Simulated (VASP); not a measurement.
Runs of VASP 6.6.1 on LaTe. The structure is cubic, space group Fm-3m (No. 225). The conventional cell has a = 6.436 Å, b = 6.436 Å, c = 6.436 Å, α = 90.00°, β = 90.00°, γ = 90.00°. Around La (site symmetry m-3m) lie 6 Te at 3.22 Å. Around Te (site symmetry m-3m) lie 6 La at 3.22 Å. 

```csv
level,gap on the mesh (eV),pressure (GPa),relaxed volume (Å³/atom)
vdW-DF-cx,none,0.0,32.91
vdW-DF,none,0.0,35.78
optB86b-vdW,none,0.0,(b)
BEEF-vdW,none,0.0,(a)
optPBE-vdW,none,0.0,34.57
optB88-vdW,none,0.0,34.08
rev-vdW-DF2,none,0.0,33.50
```

Alike in all rows: task relaxation of cell and atoms; potentials or basis VASP PAW PBE potentials, release 64 (La, Te); no spin polarisation; cell relaxed; k mesh 7 × 7 × 7; cutoff (eV) 600; smearing fermi-dirac 0.05 eV.

**Question.** Fill in the values left out.

**Answer.** (a) 34.71; (b) 33.41.

Caveats: the PAW data sets were made with another functional, which shifts forces and pressure a little.

A k mesh can miss the band edges, and the runs leave out spin-orbit coupling on La, Te.

A gap of «none» marks a metal or a gap under the smearing width.

Runs at the PBE level aren't shown here.

Timing: 7 timed runs behind this (inputs of 2 atoms) took 3.8 to 12 min of wall time each (median 4.6 min), on one MPI rank of Intel Xeon Platinum 8259CL (Skylake/Cascade Lake). Of these: vdW-DF-cx cell relaxation, 3.8 min; rev-vdW-DF2 cell relaxation, 12 min. The times give a sense of scale, and aren't a controlled comparison. The hosts were shared with other jobs.
